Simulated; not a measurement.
## Relaxing SrZn₂Sb₂

Computed with DFT r2SCAN, scalar-relativistic, plane waves, PAW. Run with 500 eV cutoff, 12×12×6 k-mesh, Gaussian smearing of 0.10 eV, no spin polarisation.

What was changed: biaxial strain in the a-b plane, c and atoms relaxed: +2.0 %.

Command:

```bash
dft run input.yaml --threads 1 --pin off --max-ram 2560MiB --backend cpu --events-out ev --progress --plain --runs-dir out
```

Input:

```yaml
crystal:
  lattice:
    - [4.5970401622, 0.0, 0.0]
    - [-2.2985200811, 3.9811535627, 0.0]
    - [0.0, 0.0, 7.6442779577]
  atoms:
    - { symbol: Sr, position: [0.0, 0.0, 0.0] }
    - { symbol: Zn, position: [0.3333333333, 0.6666666667, 0.6332863703] }
    - { symbol: Zn, position: [0.6666666667, 0.3333333333, 0.3667136297] }
    - { symbol: Sb, position: [0.3333333333, 0.6666666667, 0.2717314143] }
    - { symbol: Sb, position: [0.6666666667, 0.3333333333, 0.7282685857] }
basis:
  ecutwfc: 500
kpoints:
  mp_grid: { grid: [12, 12, 6] }
hamiltonian:
  xc: r2scan
scf:
  occupations: { method: gaussian, width: 0.1 }
output:
  forces: true
  stress: true
  eigenvalues: true
  write_density: true
  write_potential: true
  elf: true
  volumetric_format: npy
relax:
  adjacent_minimum: "off"
  f_tol: 0.008
  max_steps: 40
  cell: { stress_tol: 0.015, fix: [a, b, gamma] }
```

F is the free energy. Steps run on the plane waves of an earlier cell, but the last one, and at times one on the way, on a freshly chosen basis, so a repeated geometry can differ a little in energy. The held parts of the cell keep their stress, so P needn't end at zero.

Steps:

```tsv
step	F − F(1) (eV)	largest force component (eV/Å)	V (Å³/atom)	P (GPa)
1	0.0000	0.061	27.980	-1.30
2	-0.0012	0.022	27.950	-1.30
3	-0.0014	0.021	27.922	-1.23
4	-0.0014	0.000	27.933	-1.26
5	-0.0014	0.000	27.933	-1.26
```

Relaxed structure:

```yaml
crystal:
  lattice:
    - [4.59704, 0.00000, 0.00000]
    - [-2.29852, 3.98115, 0.00000]
    - [0.00000, 0.00000, 7.63121]
  atoms:
    - { symbol: Sr, position: [0.00000, 0.00000, 0.00000] }
    - { symbol: Zn, position: [0.33333, 0.66667, 0.63641] }
    - { symbol: Zn, position: [0.66667, 0.33333, 0.36359] }
    - { symbol: Sb, position: [0.33333, 0.66667, 0.27179] }
    - { symbol: Sb, position: [0.66667, 0.33333, 0.72821] }
```

It takes space group P-3m1 (No. 164, trigonal). Conventional cell: a = 4.597 Å, b = 4.597 Å, c = 7.631 Å, α = 90.00°, β = 90.00°, γ = 120.00°. Sr (site symmetry -3m) is surrounded by 6 Sb at 3.37 Å and 6 Zn at 3.84 Å. Zn (site symmetry 3m) has 4 Sb at 2.74 to 2.78 Å as nearest neighbours. Sb (site symmetry 3m) has 4 Zn at 2.74 to 2.78 Å as nearest neighbours.

The run converged. Time: 2.9 min on 1 thread of Oxide Virtual Turin-like Processor (Zen 5), on a shared host, peak memory 1.1 GiB.